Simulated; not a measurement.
# Ge: states over the whole Brillouin zone

Is Ge a metal, and what do its states look like over the zone? Levels and slopes are computed on a dense mesh; the geometry is as given.

Program: an electronic-structure code. Level of theory: DFT PBE, scalar-relativistic, plane waves, PAW; levels and slopes on a dense k mesh at the converged density. These are calculated values, not measurements.

## Step 1: The system as given

The structure is cubic, space group Fd-3m (No. 227). Conventional cell: a = 5.658 Å, b = 5.658 Å, c = 5.658 Å, α = 90.00°, β = 90.00°, γ = 90.00°. Around Ge (site symmetry -43m) lie 4 Ge at 2.45 Å.

Coordinates:

```cif
data_structure
_symmetry_space_group_name_H-M 'P 1'
_symmetry_Int_Tables_number 1
_cell_length_a 4.0007
_cell_length_b 4.0007
_cell_length_c 4.0007
_cell_angle_alpha 60.000
_cell_angle_beta 60.000
_cell_angle_gamma 60.000
_cell_volume 45.28
loop_
_atom_site_label
_atom_site_type_symbol
_atom_site_fract_x
_atom_site_fract_y
_atom_site_fract_z
_atom_site_occupancy
Ge1 Ge 0.50000 0.50000 0.50000 1
Ge2 Ge 0.75000 0.75000 0.75000 1
```

The structure comes from the Crystallography Open Database and is not relaxed.

## Step 2: The run

Contents of input.yaml:

```yaml
crystal:
  lattice:
    - [0.0, 2.82891, 2.82891]
    - [2.82891, 0.0, 2.82891]
    - [2.82891, 2.82891, 0.0]
  atoms:
    - { symbol: Ge, position: [0.5, 0.5, 0.5] }
    - { symbol: Ge, position: [0.75, 0.75, 0.75] }
basis:
  ecutwfc: 420
kpoints:
  mp_grid: { grid: [12, 12, 12] }
hamiltonian:
  xc: pbe
scf:
  occupations: { method: gaussian, width: 0.05 }
output:
  forces: true
  eigenvalues: true
  eigenstates:
    nscf_kmesh: { grid: [34, 34, 34] }
    top_band: c6
    de_dk: true
    localisation: false
  stress: true
checkpoint:
  write: ck
  compress: false
  write_wavefunctions: false
  write_every: 100000
```

On the command line:

```
$ dft run input.yaml --threads 2 --pin off --max-ram 5120MiB --backend cpu --events-out ev --progress --plain --runs-dir out
```

**Question.** What will these runs give? Wanted: gap; valence top; conduction bottom.

As calculated:

| quantity | value |
| --- | --- |
| gap | 0.03 eV, direct |
| valence top | one maximum at Γ, three bands meeting there, with masses along x of 0.006 and 0.22 mₑ |
| conduction bottom | one minimum at Γ, mass 0.011 mₑ in all directions |

**Reading.** The gap is direct, 0.03 eV at this level of theory. Measured gap of Ge: 0.666 eV (indirect; 293 K; “Electronic and optical properties of SixGe1-x-ySny alloys lattice-matched to Ge”, 2021, arxiv:2109.02782). This calculation gives 0.03 eV (-0.64 eV). 3 values of this kind are on record (0.666 to 0.807 eV); this one was drawn at random among those near their median. The geometry is not relaxed, and temperature is missing. Spin-orbit coupling, left out here, would split the bands that meet at an edge and change their masses.

**Sources of the measured values.**

The values are for bulk germanium in the cubic diamond structure (Fd-3m); all but the Raman line are taken from reference works and serve as general guides rather than fine tests. The room-temperature lattice constant is 0.5658 nm [5] and the density at 298 K is 5.3234 g/cm³ [6]; the two agree to within 0.1%. At room temperature the linear thermal expansion coefficient is 5.8 × 10⁻⁶ /K and the specific heat is 0.31 J/(g K) [7]. The room-temperature elastic constants are C11 = 1.289, C12 = 0.483 and C44 = 0.671, in units of 10¹² dyn/cm² [3]. Coherent inelastic neutron scattering at room temperature puts the zone-centre optical phonon at 9.02 ± 0.02 THz [1]. Micro-Raman scattering with 488 nm excitation gives 301 cm⁻¹ for the same mode in a bulk reference sample [8], which agrees within the neutron uncertainty. At X the neutron frequencies are 2.38 ± 0.02 THz (TA), 7.14 ± 0.02 THz (the degenerate LA/LO mode) and 8.17 ± 0.03 THz (TO) [1]. At L they are 1.87 ± 0.02 THz (TA), 6.63 ± 0.04 THz (LA), 7.27 ± 0.02 THz (the optical mode of L1 symmetry) and 8.55 ± 0.03 THz (TO) [1].

The fundamental gap is indirect, from Γ8 to L6, and magnetotransmission at 1.5 K gives 0.744 ± 0.001 eV [4]. The 1S indirect exciton, measured at 2.1 and 5.1 K, lies at 0.74046 ± 0.00003 eV [4], lower by the exciton binding energy of roughly 4 meV, so it is not itself the band gap. The direct gap at Γ, from magnetoabsorption, is 0.898 ± 0.001 eV at 1.5 K and 0.805 ± 0.001 eV at 293 K [4], a fall of 0.093 eV on warming. Electroreflectance at 10 K gives a valence-band spin-orbit splitting of 0.297 eV [4]. A static calculation without spin-orbit coupling misses the rise of the valence-band top by a third of this splitting, about 0.1 eV, as well as the zero-point lowering of the gaps, and both omissions make its gaps larger. The pressure coefficients are 5 × 10⁻⁶ eV cm²/kgf for the indirect gap and 12 × 10⁻⁶ eV cm²/kgf for the direct gap [9], or about 0.05 and 0.12 eV/GPa. The static dielectric constant at room temperature is 16.0 [7].

Cyclotron and magnetophonon resonance over 30–100 K give electron masses at the L minimum of 0.0807 ± 0.0008 m0 (transverse) and 1.57 ± 0.03 m0 (longitudinal) [2]. At 30 K the electron mass at Γ is 0.0380 ± 0.0005 m0 from piezomagnetoreflectance, and the split-off hole mass is 0.095 ± 0.007 m0 from piezomagnetoabsorption [2]. Cyclotron resonance at 4 K, with the field along [100], [110] and [111] in turn, gives heavy-hole masses of 0.284 ± 0.001, 0.352 ± 0.004 and 0.376 ± 0.001 m0, and light-hole masses of 0.0438 ± 0.0003, 0.0430 ± 0.0003 and 0.0426 ± 0.0002 m0 [2]. These hole masses describe orbits around the field direction, not the band curvature along it.

Sources

[1] a printed reference work, on heat capacities and phonon frequencies of group IV semiconductors
[2] a printed reference work, on effective masses and transport in group IV semiconductors
[3] a printed reference work, on silicon and semiconductor properties for mechanical sensors
[4] a printed reference work, on band gaps and excitons of Group IV semiconductors
[5] a printed reference work, on introduction to compound semiconductors and their properties
[6] a printed reference work, on unit conversions and silicon and germanium properties
[7] a printed reference work, on semiconductor property tables for germanium, silicon, gallium arsenide
[8] "Defect-free high Sn-content GeSn on insulator grown by rapid melting growth" (2016, doi:10.1038/srep38386)
[9] a printed reference work, on pressure dependence of semiconductor energy gaps

“Electronic and optical properties of SixGe1-x-ySny alloys lattice-matched to Ge”, 2021, arxiv:2109.02782 reports, for a bulk crystal of Ge at 293 K: band gap 0.666 eV (indirect).

Run time: the run behind this (2 atoms in its input) needed 8.9 s on 2 threads of Intel Xeon 6975P-C (Granite Rapids), with a peak memory of 0.73 GiB. The host was shared with other jobs. The program was a development build.
